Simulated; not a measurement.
LaGa2: all-electron results

```
CELL_PARAMETERS angstrom
4.30920 0.00000 0.00000
-2.15460 3.73188 0.00000
0.00000 0.00000 4.42510
ATOMIC_POSITIONS crystal
La 0.00000 0.00000 0.00000
Ga 0.66667 0.33333 0.50000
Ga 0.33333 0.66667 0.50000
```

Atoms are numbered in the order listed.

The cell is a measured one (Crystallography Open Database entry 8101139); the temperature and pressure of the measurement aren't taken into account, and nothing was relaxed.

Spin–orbit coupling is left out, though it moves levels of the heavy atoms by tenths of an eV or more.

Methods: DFT, PBE, all-electron LAPW, scalar-relativistic; DFT, PBE, PAW with the program's default frozen-core files, scalar-relativistic.

For LAPW: a Γ-centred 11×11×9 k mesh, Fermi–Dirac smearing of 0.05 eV, basis error target 0.5 meV/atom, no spin polarisation. PAW takes a cutoff of 420 eV at this cell. The runs share mesh, smearing and spin set-up. Values come from LAPW unless marked.

```
Pressure at this cell                                                                                                  : 1.31 GPa
Band gap                                                                                                               : none: with an odd electron count and no spin polarisation the bands can't all be full, a metal in this set-up (spin order or a larger cell could open a gap)
Stress xx, yy, zz (compression positive)                                                                               : 1.35, 1.35, 1.21 GPa
Density of states at the Fermi level (0.2 eV bin)                                                                      : 1.62 states/eV per cell
Löwdin charges (with 0.02 e of the cell spilling out of the atomic basis, so their sizes and signs hang on that basis) : La1 0.62, Ga2 -0.30 e
Bader charges (from the PAW run)                                                                                       : La1 +1.34, Ga2 -0.67 e
Volume per atom                                                                                                        : 23.72 Å³
```

Timing: of two timed runs behind this (inputs of 3 atoms), the shorter needed 22 s of wall time and the longer 96 s, on one thread (processor not recorded). The program was a development build.
